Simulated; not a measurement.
# What is wrong with this input? (SnAu₅)

The input below was meant for crystalline SnAu₅, with r2SCAN, plane waves and PAW.

```yaml
crystal:
  lattice:
    - [1.3472844866, 0.777855061, 2.5282330776]
    - [-1.3472844866, 0.777855061, 2.5282330776]
    - [0.0, -1.5557101221, 2.5282330776]
  atoms:
    - { symbol: Sn, position: [0.0, 0.0, 0.0] }
    - { symbol: Au, position: [0.6693, 0.6693, 0.6693] }
    - { symbol: Au, position: [0.3307, 0.3307, 0.3307] }
    - { symbol: Au, position: [0.5, 0.17365, 0.82635] }
    - { symbol: Au, position: [0.82635, 0.5, 0.17365] }
    - { symbol: Au, position: [0.17365, 0.82635, 0.5] }
basis:
  ecutwfc: 500
kpoints:
  mp_grid: { grid: [12, 12, 12] }
hamiltonian:
  xc: r2scan
scf:
  occupations: { method: gaussian, width: 0.1 }
  max_iter: 78
output:
  forces: true
  stress: true
  eigenvalues: true
```

Command:

```bash
dft run input.yaml --threads 1 --pin off --max-ram 2560MiB --backend cpu --events-out ev --progress --plain --runs-dir out
```

The program printed (HF is the Harris–Foulkes energy, dr2 the density residual in eV):

```text
Pseudopotential: Sn, paw, valence charge 14, recommended cutoff 500 eV (meta_gga)
Pseudopotential: Au, paw, valence charge 19, recommended cutoff 500 eV (meta_gga)
Crystal: 6 atoms, lattice volume = 15.897 Å³
Basis set: ecut = 500 eV, 399 PW (Γ), exchange–correlation on 96×96×96 points (64 copies of the dense FFT grid, shifted against one another)
Bands: 66, of which v1, the nominal top of the filled ones, is band 55 counted from 1 (54 counted from 0)
Symmetry: 6 space group operations
Space group: R32 (ITA 155), of the structure as read, at distance tolerance 2.5e-5 Å
k-points: 189 of 1728 (time reversal used)
PAW frozen core: Sn, regenerated for the run's functional (the file was generated under x = pbe(κ = 0.804, μ = 0.2195), c = pbe(β = 0.0667))
PAW frozen core: Au, regenerated for the run's functional (the file was generated under x = pbe(κ = 0.804, μ = 0.2195), c = pbe(β = 0.0667))
Initial density: superposition of atomic densities, corrected by the library's trained network
SCF iter   1: HF=-73694.807656 eV  Δρ=1.10e1  dr2=8.19e3  dr2_τ=1.27e3
SCF iter   2: HF=-71686.179881 eV  Δρ=5.00e0  dr2=3.01e3  dr2_τ=2.24e3
SCF iter   3: HF=-70571.096677 eV  Δρ=1.36e0  dr2=2.71e2  dr2_τ=8.90e1
SCF iter   4: HF=-70484.443304 eV  Δρ=2.62e-1  dr2=4.04e0  dr2_τ=3.32e1
   ...
SCF iter   8: HF=-70483.087189 eV  Δρ=4.40e-4  dr2=1.34e-5  dr2_τ=4.04e-5
SCF iter   9: HF=-70483.087191 eV  Δρ=1.22e-4  dr2=1.10e-6  dr2_τ=3.05e-6
SCF iter  10: F=-70483.087191 eV  HF=-70483.087191 eV  Δρ=1.97e-5  dr2=2.51e-8  dr2_τ=4.24e-8
Error: refused after 10 iterations: one_centre_occupation = 2.27e0 (threshold 2.00e0); read on the Au atom at site 4 (counted from 0), in its partial waves of l = 1. The loop had accepted its state. The figure is how many electrons the atom's PAW partial-wave expansion lays in one spin orbital inside its sphere …
```

**Question.** What is the cause?
A. A cutoff far under the potentials' need
B. An SCF threshold too tight for the iterations allowed
C. An atom left out of the cell, with fixed occupations
D. A relaxation cut at too few steps
E. Lattice vectors converted from bohr twice

**Answer.** E. Every length is 0.529 of its true value, so the cell is crushed to 15 % of its volume. The cure is the vectors in angstrom.

Mended input, as a difference (which also takes the iteration limit of the reference run):

```diff
 crystal:
   lattice:
-    - [1.3472844866, 0.777855061, 2.5282330776]
-    - [-1.3472844866, 0.777855061, 2.5282330776]
-    - [0.0, -1.5557101221, 2.5282330776]
+    - [2.5459997064, 1.4699336158, 4.77767]
+    - [-2.5459997064, 1.4699336158, 4.77767]
+    - [0.0, -2.9398672317, 4.77767]
 scf:
-  max_iter: 78
```

With the mended input the run converges and gives a pressure of 4.03 GPa, a largest force of 0.107 eV/Å, no gap.

The mended run took 9.6 min on 1 thread of AMD EPYC (Zen 3) (shared host), peak memory 1.5 GiB.